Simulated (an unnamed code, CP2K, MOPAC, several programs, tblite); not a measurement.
Energy against volume for a 4-atom cell of SnPbTeSe (R3m) from a materials database, at fixed shape and fractional coordinates, computed by several methods (PBE and r2SCAN, where shown, with plane waves in the unnamed code); the cell shown is that of r2SCAN+rVV10. With free coordinates or axes held, a curve is too stiff, and on another method's shape its minimum isn't the method's own volume. It is trigonal, R3m (No. 160); conventional cell a = 4.411 Å, c = 21.584 Å, 30.31 Å³ an atom. Sn has 3 Se at 3.00 Å and 3 Te at 3.17 Å; Te has 3 Sn at 3.17 Å and 3 Pb at 3.20 Å; Pb has 3 Se at 3.11 Å and 3 Te at 3.20 Å; Se has 3 Sn at 3.00 Å and 3 Pb at 3.11 Å. Calculated for a static, non-magnetic cell. Energies count from each curve's lowest point; fits are third-order Birch-Murnaghan.

```
CELL_PARAMETERS angstrom
2.20559 1.27340 7.19479
-2.20559 1.27340 7.19479
0.00000 -2.54680 7.19479
ATOMIC_POSITIONS crystal
Sn 0.49369 0.49369 0.49369
Te 0.24791 0.24791 0.24791
Pb 0.00470 0.00470 0.00470
Se 0.75370 0.75370 0.75370
```

PM7 (MOPAC), on the shape of the cell shown, as a cluster of 108 atoms at the zone centre:
```tsv
V (Å³/atom)	E (meV/atom)
26.674	0.00
28.492	164.33
30.311	413.98
32.130	702.71
33.948	1003.04
```
The lowest point is an end point, so the minimum isn't bracketed.

PBE/SZV (CP2K), on the shape of the cell shown:
```tsv
V (Å³/atom)	E (meV/atom)
26.674	272.55
28.492	125.19
30.311	40.87
32.130	3.15
33.948	0.00
```
The lowest point is an end point, so the minimum isn't bracketed.

light PBE (260 eV, its own mesh), on the shape of the cell shown:
```csv
V (Å³/atom),E (meV/atom)
27.886,64.86
29.099,23.84
30.311,10.38
31.523,0.00
32.736,7.45
33.948,28.36
```
The points scatter about a smooth fit, as a low cutoff and a light mesh can make them, so no fit is quoted.

GFN1-xTB (tblite), on the shape of the cell shown, as a cluster of 108 atoms at the zone centre:
```
V (Å³/atom)  E (meV/atom)
     26.674          0.00
     28.492         59.18
     30.311        174.84
     32.130        329.30
     33.948        500.21
```
The lowest point is an end point, so the minimum isn't bracketed.

PBE/DZVP (CP2K), on the shape of the cell shown:
```tsv
V (Å³/atom)	E (meV/atom)
26.674	140.43
28.492	49.26
30.311	6.84
32.130	0.00
33.948	19.25
```
V₀ = 31.62 Å³ an atom and B₀ = 43 GPa.

Wall times: PBE single point in the unnamed code (6 runs, 4 atoms), 1.7 to 2.4 s each on 2 threads. They ran on Arm Neoverse V1. Each time covers all that its run computed. The hosts were shared, and the unnamed code was a development build.
